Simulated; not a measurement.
## MnSe under changes of volume

One of the cells (24.642 Å³/atom); the others are scaled copies at fixed shape and fractional positions:

```
Se Mn
1.0
     0.00000    2.91000    2.91000
     2.91000    0.00000    2.91000
     2.91000    2.91000    0.00000
Se Mn
1 1
Direct
  0.75000 0.75000 0.75000
  0.00000 0.00000 0.00000
```

| Quantity | Value |
| --- | --- |
| Program | unnamed code |
| Functional | LDA |
| Potentials or basis | built-in PAW |
| Cutoff | 420 eV (not typed: the program's choice for these potentials) |
| k mesh | 8 × 8 × 8 |
| Occupations | fermi-dirac, width 0.05 eV |
| Spin | collinear spin, ferromagnetic start |
| Starting moments | [0.0, 4.0] μB |

```csv
volume (Å³/atom),energy over the lowest point (meV/atom),pressure (GPa),moment (μB per cell)
23.164,0.00,-1.2,4.58
23.656,4.62,-1.9,4.66
24.149,11.47,-2.6,4.73
24.642,20.09,-3.2,4.79
25.135,30.47,-3.8,4.84
25.628,42.97,-4.5,4.87
26.121,?,?,?
```

What does the run at 26.121 Å³/atom give?

Energy over the lowest point 57.67 meV/atom; pressure -5.1 GPa; moment 4.90 μB per cell.

Worked out: A Birch-Murnaghan fit of order 3 (a polynomial in V^(-2/3)) to the other rows has no minimum within the range. It gives 57.10 meV/atom at 26.121 Å³/atom, against the run's 57.67, and -dE/dV = -4.9 GPa, against -5.1. A parabola through the other rows of the moment, of slope 0.035 μB per Å³/atom there, extrapolates to 4.89 μB, against the run's 4.90.

Energies are extrapolated to zero smearing.

Caveats: a cell with one magnetic atom can't hold antiferromagnetic order, which such compounds often take; the PAW data sets come from PBE, with cores solved anew for the run's functional, which leaves a small shift of forces and pressure.

Cost: 7 timed runs behind this (LDA single point; inputs of 2 atoms) took 4.6 to 6.8 s of wall time each (median 5 s), on 2 threads of Arm Neoverse V1. Launch command: `dft run input.yaml --threads 2 --pin off --max-ram 5632MiB --backend cpu --events-out ev --progress --plain --runs-dir out`. The hosts were shared, so the times are rough. The program was a development build.
